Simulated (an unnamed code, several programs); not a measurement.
A 4-atom cell of Cd2SeS (P3m1) from a materials database, relaxed with PBE in the unnamed code (plane waves, PAW): it is trigonal, P3m1 (No. 156); conventional cell a = 4.288 Å, c = 6.997 Å, 27.85 Å³ an atom. Around Cd lie 1 S at 2.57 Å and 3 Se at 2.65 Å; around Cd lie 3 S at 2.60 Å and 1 Se at 2.69 Å; around Se lie 4 Cd at 2.65–2.69 Å; around S lie 4 Cd at 2.57–2.60 Å. The cell was then scaled with its shape and fractional coordinates held, which makes it stiffer than a relaxed compression. Calculated for a static, non-magnetic cell.

```tsv
V (Å³/atom)	E (meV/atom)
26.177	17.16
27.012	4.05
27.848	0.00
29.518	13.62
```

Problem. Pass a cubic E = c₀ + c₁u + c₂u² + c₃u³, with u = V − 27.639 Å³, through these points.

Solution. c₀ = 0.24, c₁ = -2.317, c₂ = 5.760, c₃ = -0.3918 (meV and Å³).

Problem. Where is the minimum, and what bulk modulus follows?

Solution. dE/du = 0 at u = +0.205, so V₀ = 27.84 Å³. B = V₀ d²E/dV² = 27.84 × (2c₂ + 6c₃u) = 27.84 × 11.037 = 307 meV/Å³, and 1 meV/Å³ is 0.16022 GPa: 49 GPa. A third-order Birch-Murnaghan fit to all five points gives 27.85 Å³ and 49 GPa.

Problem. Predict the energy and the pressure at the withheld volume, 28.683 Å³.

Solution. With u = +1.044: E ≈ 3.65 meV and P = −dE/dV ≈ -1.35 GPa. The run gives 3.58 meV and, from its stress, -1.34 GPa.

Run times: 5 of the runs behind this (PBE single point; inputs of 4 atoms) needed 4.9 to 5.7 s of wall time each (median 5.3 s), on 2 threads of Arm Neoverse V1. Launch command: `dft run input.yaml --threads 2 --pin off --max-ram 2764MiB --backend cpu --events-out ev --progress --plain --runs-dir out`. The hosts were shared, so the times are rough. The unnamed code was a development build.
